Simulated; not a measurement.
**MoS2 under changes of volume**

One of the cells (17.728 Å³/atom); the others are scaled copies at fixed shape and fractional positions:

```
Mo S
1.0
     1.58000    0.91221    6.15000
    -1.58000    0.91221    6.15000
     0.00000   -1.82443    6.15000
Mo S
1 2
Cartesian
  0.0000 0.0000 0.0000
  0.0000 0.0000 7.6936
  0.0000 0.0000 4.6125
```

Measurements of this composition are mostly on another form, of space group No. 194.

```yaml
Program: an electronic-structure code
Functional: r2SCAN
Potentials_or_basis: all-electron LAPW, scalar-relativistic
Cutoff: 246 eV (chosen from the basis error)
Basis_error_allowed: 0.002 eV/atom
k_mesh: 10 × 10 × 10
Occupations: fermi-dirac, width 0.05 eV
Spin: no spin polarisation
```

```tsv
volume (Å³/atom)	energy over the lowest point (meV/atom)	pressure (GPa)	gap on the mesh (eV)	largest force (eV/Å)
16.664	?	?	?	?
17.019	40.22	11.7	1.03	1.116
17.373	18.82	7.7	1.05	0.725
17.728	5.67	4.2	1.06	0.363
18.083	0.00	1.0	1.08	0.084
18.437	1.02	-1.9	1.09	0.364
18.792	8.10	-4.5	1.08	0.650
```

**Question.** What does the run at 16.664 Å³/atom give?

**Answer.** Energy over the lowest point 70.81 meV/atom; pressure 16.1 GPa; gap on the mesh 1.01 eV; largest force 1.538 eV/Å.

Worked out: A Birch-Murnaghan fit of order 3 (a polynomial in V^(-2/3)) to the other rows has its minimum at 18.20 Å³/atom with B0 = V·E''(V) = 150 GPa and B' = 4.4 at fixed shape and positions, which overstates the stiffness. It gives 70.92 meV/atom at 16.664 Å³/atom, against the run's 70.81, and -dE/dV = 16.1 GPa, against 16.1. A parabola through the other rows of the gap, of slope 1.48 eV per unit of ln V there, extrapolates to 1.00 eV, against the run's 1.01.

Energies are extrapolated to zero smearing.

Caveats: forces of over 1 eV/Å show positions far from the minimum, so gaps and moduli don't describe the material at rest (some runs).

A mesh can miss the band edges. Spin-orbit coupling on Mo is left out.

Timing: 7 timed runs behind this (r2SCAN single point; inputs of 3 atoms) took 66 to 77 s of wall time each (median 72 s), on 2 threads of Intel Xeon at 2.5 GHz (Skylake/Cascade Lake). Launch command: `dft run input.yaml --threads 2 --pin off --max-ram 8192MiB --backend cpu --events-out ev --progress --plain --runs-dir out`. The hosts were shared with other jobs. The program was a development build.
